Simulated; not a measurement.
The system is NaYbSe2.

```
CELL_PARAMETERS angstrom
2.02840 1.17110 6.92400
-2.02840 1.17110 6.92400
0.00000 -2.34219 6.92400
ATOMIC_POSITIONS crystal
Yb 0.50000 0.50000 0.50000
Se 0.75762 0.75762 0.75762
Se 0.24238 0.24238 0.24238
Na 0.00000 0.00000 0.00000
```

```yaml
Program: an electronic-structure code
Task: relaxation of cell and atoms
Functional: revPBE
Potentials_or_basis: built-in PAW
Cutoff: "420 eV (not typed: the program's choice for these potentials)"
k_mesh: 8 × 8 × 8
Occupations: fermi-dirac, width 0.05 eV
Spin: collinear spin, ferromagnetic start
Starting_moments: "[1.0, 0.0, 0.0, 0.0] μB"
```

At the start: volume 24.67 Å³/atom.

Task: How do energy, volume and symmetry change on relaxing?

Result: It ends after 6 steps and the volume is 26.78 Å³/atom (+8.5 %); space group R-3m (No. 166, to 0.05 Å); moment 0.60 μB per cell.

Step by step:
| step | energy change (eV) | largest force (eV/Å) | volume (Å³) |
| --- | --- | --- | --- |
| 1 | 0.0000 | 0.2969 | 98.69 |
| 2 | -0.0432 | 0.4874 | 108.56 |
| 3 | -0.0860 | 0.0606 | 108.69 |
| 4 | -0.0895 | 0.0039 | 107.32 |
| 5 | -0.0896 | 0.0000 | 107.12 |
| 6 | -0.0900 | 0.0001 | 107.12 |

Final structure:
```
Yb Se Na
1.0
     2.08923    1.20622    7.08449
    -2.08923    1.20622    7.08449
     0.00000   -2.41243    7.08449
Yb Se Na
1 2 1
Direct
  0.50000 0.50000 0.50000
  0.75798 0.75798 0.75798
  0.24202 0.24202 0.24202
  0.00000 0.00000 0.00000
```

Caveat: the plane-wave basis is chosen anew once the cell has moved, so the energies of steps on either side of that aren't comparable; without U or exact exchange the f levels are misplaced, which can close gaps and shift moments and volumes; the PAW data sets come from PBE, with cores solved anew for the run's functional, which leaves a small shift of forces and pressure.

The revPBE cell relaxation behind this (4 atoms in its input) needed 79 s of wall time on 2 threads of Intel Xeon Platinum 8488C (Sapphire Rapids), with a peak memory of 0.76 GiB. The command was `dft run input.yaml --threads 2 --pin off --max-ram 5632MiB --backend cpu --events-out ev --progress --plain --runs-dir out`. The host was shared, and the program was a development build.
